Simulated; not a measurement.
Write the native input for the program that does the following.

| Item | Value |
| --- | --- |
| Task | relaxation of cell and atoms |
| Functional | PBEsol |
| Dispersion | D3(BJ) |
| Potentials or basis | built-in PAW |
| Cutoff | 420 eV (not typed: the program's choice for these potentials) |
| k mesh | 11 × 11 × 11 |
| Occupations | fermi-dirac, width 0.05 eV |
| Spin | collinear spin, ferromagnetic start |
| Starting moments | [0.0, 2.0] μB |

CoPd:

```
CELL_PARAMETERS angstrom
1.34593 0.77707 4.29392
-1.34593 0.77707 4.29392
0.00000 -1.55415 4.29392
ATOMIC_POSITIONS crystal
Pd 0.50000 0.50000 0.50000
Co 0.00000 0.00000 0.00000
```

The cell comes from a database or a generator and needn't be the stable form of this composition.

One way to write it, as run:

input.yaml

```yaml
crystal:
  lattice:
    - [1.3459330638, 0.7770748167, 4.2939193827]
    - [-1.3459330638, 0.7770748167, 4.2939193827]
    - [0.0, -1.5541496334, 4.2939193827]
  atoms:
    - { symbol: Pd, position: [0.5, 0.5, 0.5] }
    - { symbol: Co, position: [0.0, 0.0, 0.0], spin: 2.0 }
hamiltonian:
  xc: pbesol
  pseudopotentials: { kind: paw }
  dispersion: d3bj
magnetization:
  spin_polarized: true
kpoints:
  mp_grid: { grid: [11, 11, 11] }
scf:
  occupations: { method: fermi_dirac, width: 0.05 }
output:
  forces: true
  stress: true
  eigenvalues: true
relax:
  f_tol: 0.01
  max_steps: 40
  cell: { stress_tol: 0.05 }
```

Potentials or basis: built-in PAW.

Command:

```bash
$ dft run input.yaml --threads 2 --pin off --max-ram 5632MiB --backend cpu --events-out ev --progress --plain --runs-dir out
```

It gave:

* Relaxed volume: 12.40 Å³/atom
* Relaxed cell: a = 4.455 Å, b = 4.455 Å, c = 4.455 Å, α = 34.12°, β = 34.12°, γ = 34.12°
* Space group after relaxing (to 0.05 Å): R-3m (No. 166)
* Energy gained by relaxing: 57.8 meV/atom
* Ionic steps: 6
* Pressure after relaxing: 0.0 GPa
* Band gap on the k mesh: none (metal or under the smearing width)
* Net moment: 2.16 μB per cell
* Absolute moment: 2.34 μB per cell
* Site moments: Pd +0.33; Co +1.91 μB

Caveat: the plane-wave basis is chosen anew once the cell has moved, so the energies of steps on either side of that aren't comparable; pairwise dispersion overbinds metals, which lowers pressure and volume; the PAW data sets come from PBE, with cores solved anew for the run's functional, which leaves a small shift of forces and pressure.

Wall time 46 s on 2 threads of Arm Neoverse V2 (shared host), peak memory 0.43 GiB.
